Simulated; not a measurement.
The system is BW.

```
CELL_PARAMETERS angstrom
1.58091 -4.24112 0.00000
1.58091 4.24112 0.00000
0.00000 0.00000 3.09513
ATOMIC_POSITIONS crystal
W 0.14461 0.85539 0.25000
W 0.85539 0.14461 0.75000
B 0.43898 0.56102 0.25000
B 0.56102 0.43898 0.75000
```

The cell comes from a database or a generator and needn't be the stable form of this composition.

- Program: an electronic-structure code
- Task: relaxation of cell and atoms
- Functional: PBEsol
- Dispersion: D3(BJ)
- Potentials or basis: built-in PAW
- Cutoff: 420 eV (not typed: the program's choice for these potentials)
- k mesh: 9 × 9 × 9
- Occupations: fermi-dirac, width 0.05 eV
- Spin: no spin polarisation

At the start: volume 10.38 Å³/atom.

Task: How do energy, volume and symmetry change on relaxing?

Result: It ends after 7 steps and the volume is 10.04 Å³/atom (-3.2 %); space group Cmcm (No. 63, to 0.05 Å).

The path:
```csv
step,energy change (eV),largest force (eV/Å),volume (Å³)
1,0.0000,0.0393,41.50
2,-0.0504,0.0389,40.26
3,-0.0510,0.0125,40.17
4,-0.0510,0.0026,40.17
5,-0.0499,0.0022,40.17
6,-0.0499,0.0001,40.16
7,-0.0499,0.0001,40.16
```

Final structure:
```
W B
1.0
     1.56277   -4.19716    0.00000
     1.56277    4.19716    0.00000
     0.00000    0.00000    3.06162
W B
2 2
Cartesian
  1.5628 2.9802 0.7654
  1.5628 -2.9802 2.2962
  1.5628 0.5159 0.7654
  1.5628 -0.5159 2.2962
```

Caveat: the plane-wave basis is chosen anew once the cell has moved, so the energies of steps on either side of that aren't comparable; pairwise dispersion overbinds metals, which lowers pressure and volume; the PAW data sets come from PBE, with cores solved anew for the run's functional, which leaves a small shift of forces and pressure.

Cost: the PBEsol+D3(BJ) cell relaxation behind this (4 atoms in its input) took 29 s of wall time on 2 threads of Arm Neoverse V1, with a peak memory of 0.41 GiB. Command: `dft run input.yaml --threads 2 --pin off --max-ram 5632MiB --backend cpu --events-out ev --progress --plain --runs-dir out`. The host was shared, so the time is rough. The program was a development build.
